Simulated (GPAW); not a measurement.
Crystal: Pt.

```
CELL_PARAMETERS angstrom
-1.58217 1.58498 1.58466
1.60292 -1.57978 1.60020
1.56748 1.56509 -1.57945
ATOMIC_POSITIONS crystal
Pt 0.00000 0.00000 0.00000
```

This isn't the form of Pt at room conditions, which is fcc.

The cell isn't the ideal one: cell sheared at random, sigma 0.01, atoms nudged by 0.01 Å.

| Item | Value |
| --- | --- |
| Program | GPAW 26.7.0 |
| Task | relaxation of cell and atoms |
| Functional | revPBE |
| Dispersion | D4 |
| Potentials or basis | the program's PAW data sets (release 1.2.1) made for this functional |
| Cutoff | 600 eV |
| Basis | pw |
| k mesh | 7 × 7 × 7 |
| Occupations | fermi-dirac, width 0.05 eV |
| Spin | no spin polarisation |

At the start: pressure -10.9 GPa; volume 15.90 Å³/atom.

Where does the relaxation end?

Over 4 steps the energy falls by 27.6 meV/atom and the volume is 15.19 Å³/atom (-4.5 %); space group Im-3m (No. 229, to 0.05 Å).

Step by step:
```tsv
step	energy change (eV)	largest force (eV/Å)	pressure (GPa)	volume (Å³)
1	0.0000	0.0000	-10.91	15.90
2	-0.0267	0.0000	0.15	15.18
3	-0.0273	0.0000	0.13	15.18
4	-0.0276	0.0000	0.01	15.19
```

Final structure:
```
Pt
1.0
    -1.56132    1.55092    1.56862
     1.56110   -1.55092    1.56844
     1.56085    1.55054   -1.56857
Pt
1
Direct
  0.00000 0.00000 0.00000
```

Caveat: the k mesh is coarse (spacing up to 0.40 Å⁻¹), so the values aren't converged; the real-space grid changes only in steps as the cell moves; pairwise dispersion overbinds metals, which lowers pressure and volume.

Time and hardware: the revPBE+D4 cell relaxation behind this took 67 s (wall time) on one thread of Arm Neoverse V2. The host was shared, so the time is rough.
